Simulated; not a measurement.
A relaxation computed with an electronic-structure code, from input to last step.

```yaml
crystal:
  lattice:
    - [3.4110609097, 0.0, 0.0]
    - [0.0, 3.4110609097, 0.0]
    - [0.0, 0.0, 7.6368128678]
  atoms:
    - { symbol: Zr, position: [0.0, 0.5, 0.2657547402] }
    - { symbol: Zr, position: [0.5, 0.0, 0.7342452598] }
    - { symbol: Ge, position: [0.0, 0.0, 0.0] }
    - { symbol: Ge, position: [0.5, 0.5, 0.0] }
    - { symbol: Se, position: [0.0, 0.5, 0.6167359561] }
    - { symbol: Se, position: [0.5, 0.0, 0.3832640439] }
basis:
  ecutwfc: 420
kpoints:
  mp_grid: { grid: [10, 10, 6] }
hamiltonian:
  xc: pbesol
scf:
  occupations: { method: gaussian, width: 0.1 }
output:
  forces: true
  stress: true
  eigenvalues: true
relax:
  adjacent_minimum: "off"
  f_tol: 0.008
  max_steps: 50
  cell: { stress_tol: 0.08, p_target: 50.0 }
```

```bash
dft run input.yaml --threads 1 --pin off --max-ram 2560MiB --backend cpu --events-out ev --progress --plain --runs-dir out
```

Level of theory: DFT PBEsol, scalar-relativistic, plane waves, PAW.

Of 5 frames 4 are shown, positions in Å and forces in eV/Å; the SCF threshold varies from step to step. Steps run on the plane waves of an earlier cell, with a Pulay correction in the pressure. The basis is chosen afresh for the last frame, the zero of the energies, and at times for earlier ones too; energy and pressure can step there, also at an unchanged geometry. Where two frames share a geometry here, they differ by under 2 meV/atom and 0.3 GPa. The relaxation lowers the enthalpy F + PV at the target pressure, so the free energy itself can rise. The mark taken_back stands on steps that the optimiser undid.

```xyz
6
Lattice="3.4111 0.0000 0.0000 0.0000 3.4111 0.0000 0.0000 0.0000 7.6368" Properties=species:S:1:pos:R:3:forces:R:3 pbc="T T T" step=1 free_energy_over_end_meV_per_atom=-63.32 pressure_GPa=45.64
Zr    0.0000    1.7055    2.0295    0.0000    0.0000    0.1435
Zr    1.7055    0.0000    5.6073    0.0000    0.0000   -0.1435
Ge    0.0000    0.0000    0.0000    0.0000    0.0000    0.0000
Ge    1.7055    1.7055    0.0000    0.0000    0.0000    0.0000
Se    0.0000    1.7055    4.7099    0.0000    0.0000   -0.1120
Se    1.7055    0.0000    2.9269    0.0000    0.0000    0.1120
6
Lattice="3.3784 0.0000 0.0000 0.0000 3.3784 0.0000 0.0000 0.0000 7.5236" Properties=species:S:1:pos:R:3:forces:R:3 pbc="T T T" step=2 free_energy_over_end_meV_per_atom=95.61 pressure_GPa=56.30 taken_back
Zr    0.0000    1.6892    2.0149    0.0000    0.0000   -0.2787
Zr    1.6892    0.0000    5.5087    0.0000    0.0000    0.2787
Ge    0.0000    0.0000    0.0000    0.0000    0.0000    0.0000
Ge    1.6892    1.6892    0.0000    0.0000    0.0000    0.0000
Se    0.0000    1.6892    4.6185    0.0000    0.0000    0.3222
Se    1.6892    0.0000    2.9052    0.0000    0.0000   -0.3222
6
Lattice="3.3953 0.0000 0.0000 0.0000 3.3953 0.0000 0.0000 0.0000 7.6023" Properties=species:S:1:pos:R:3:forces:R:3 pbc="T T T" step=3 free_energy_over_end_meV_per_atom=-3.30 pressure_GPa=49.77
Zr    0.0000    1.6977    2.0252    0.0000    0.0000    0.0129
Zr    1.6977    0.0000    5.5771    0.0000    0.0000   -0.0129
Ge    0.0000    0.0000    0.0000    0.0000    0.0000    0.0000
Ge    1.6977    1.6977    0.0000    0.0000    0.0000    0.0000
Se    0.0000    1.6977    4.6802    0.0000    0.0000    0.0107
Se    1.6977    0.0000    2.9221    0.0000    0.0000   -0.0107
6
Lattice="3.3943 0.0000 0.0000 0.0000 3.3943 0.0000 0.0000 0.0000 7.6015" Properties=species:S:1:pos:R:3:forces:R:3 pbc="T T T" step=5 free_energy_over_end_meV_per_atom=0.00 pressure_GPa=50.00
Zr    0.0000    1.6971    2.0254    0.0000    0.0000   -0.0004
Zr    1.6971    0.0000    5.5762    0.0000    0.0000    0.0004
Ge    0.0000    0.0000    0.0000    0.0000    0.0000    0.0000
Ge    1.6971    1.6971    0.0000    0.0000    0.0000    0.0000
Se    0.0000    1.6971    4.6799    0.0000    0.0000    0.0039
Se    1.6971    0.0000    2.9216    0.0000    0.0000   -0.0039
```

The run took 2.4 min on 1 thread of Arm Neoverse V1, with other jobs on the host, peak memory 0.57 GiB.